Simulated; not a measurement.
Input and command of a calculation (plane waves; scalar-relativistic PAW potentials unless the input names others):

```yaml
crystal:
  lattice:
    - [1.8652945685, 1.0769283212, 6.4308101003]
    - [-1.8652945685, 1.0769283212, 6.4308101003]
    - [0.0, -2.1538566424, 6.4308101003]
  atoms:
    - { symbol: Ga, position: [0.435372, 0.435372, 0.435372] }
    - { symbol: Ga, position: [0.564628, 0.564628, 0.564628] }
    - { symbol: P, position: [0.057389, 0.057389, 0.057389] }
    - { symbol: P, position: [0.942611, 0.942611, 0.942611] }
basis:
  ecutwfc: "20 eV"
kpoints:
  mp_grid: { grid: [12, 12, 12] }
hamiltonian:
  xc: lda
scf:
  occupations: { method: gaussian, width: 0.05 }
  max_iter: 50
output:
  forces: true
  eigenvalues: true
  stress: true
```

```bash
dft run input.yaml --threads 1 --pin off --max-ram 2560MiB --backend cpu --events-out ev --progress --plain --runs-dir out
```

Q: What will the program do with this input?

A: The program refuses it, because of a cutoff far too low (basis.ecutwfc: 420 → "20 eV"). With the sound run's settings it is accepted.

Abridged log:
```
Error: inconsistent input (basis.ecutwfc, kpoints): the smallest per-k basis holds n_pw = 13 plane waves (k-point 37, counted from 0 among those solved) but the deck needs at least 19 band(s) per channel, and no run solves more bands than the smallest per-k basis has plane waves; raise basis.ecutwfc until the smallest per-k basis, which caps the automatic band count, holds at least 19 plane waves
```